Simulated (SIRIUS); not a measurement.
An input for SIRIUS 7.10.0 (ThP):

Contents of sirius.json:

```json
{
  "control": {
    "processing_unit": "cpu",
    "verbosity": 2,
    "num_bands_to_print": 22,
    "print_forces": true,
    "print_stress": true
  },
  "parameters": {
    "electronic_structure_method": "pseudopotential",
    "xc_functionals": ["XC_GGA_X_PBE", "XC_GGA_C_PBE"],
    "gk_cutoff": 8.4,
    "pw_cutoff": 10.1,
    "ngridk": [8, 8, 8],
    "shiftk": [0, 0, 0],
    "smearing": "fermi_dirac",
    "smearing_width": 0.0018374661,
    "num_bands": 22,
    "num_mag_dims": 0,
    "num_dft_iter": 80,
    "energy_tol": 1e-08,
    "density_tol": 1e-06
  },
  "iterative_solver": {
    "type": "davidson",
    "min_tolerance": 1e-09,
    "tolerance_scale": [0.1, 0.25]
  },
  "mixer": {
    "type": "anderson",
    "beta": 0.7,
    "max_history": 8
  },
  "settings": {
    "tol_ne": 1e-10,
    "pseudo_grid_cutoff": 6.5
  },
  "unit_cell": {
    "lattice_vectors": [
      [0.0, 5.50288247491, 5.50288247491],
      [5.50288247491, 0.0, 5.50288247491],
      [5.50288247491, 5.50288247491, 0.0]
    ],
    "atom_coordinate_units": "lattice",
    "atom_types": ["Th", "P"],
    "atom_files": {
      "Th": "Th.json",
      "P": "P.json"
    },
    "atoms": {
      "Th": [
        [0.5, 0.5, 0.5]
      ],
      "P": [
        [0.0, 0.0, 0.0]
      ]
    }
  }
}
```

Potentials or basis: PseudoDojo 0.4.1 PBE standard (scalar relativistic) with in-house norm-conserving actinide files, PBE (scalar relativistic).

The run is started by

```bash
$ upf_to_json Th.upf
$ upf_to_json P.upf
$ OMP_NUM_THREADS=1 sirius.scf --input=sirius.json --output=out.json --task=0
```

Q: Does this run start?

A: The run stopped without a result. It printed:

Output:

```text
Exception in function "initialize" at src/context/simulation_context.cpp:312
G+k cutoff is too large for a given plane-wave cutoff
  pw cutoff : 10.1
  doubled G+k cutoff : 16.8
--------------------------------------------------------------------------
MPI_ABORT was invoked on rank 0 in communicator MPI_COMM_WORLD
  Errorcode: -1

NOTE: invoking MPI_ABORT causes Open MPI to kill all MPI processes.
You may or may not see output from other processes, depending on
exactly when Open MPI kills them.
--------------------------------------------------------------------------
```

The PBE single point behind this (2 atoms in its input) lasted 0.49 s of wall time on one thread of Arm Neoverse V2. The host was shared, so the time is rough.
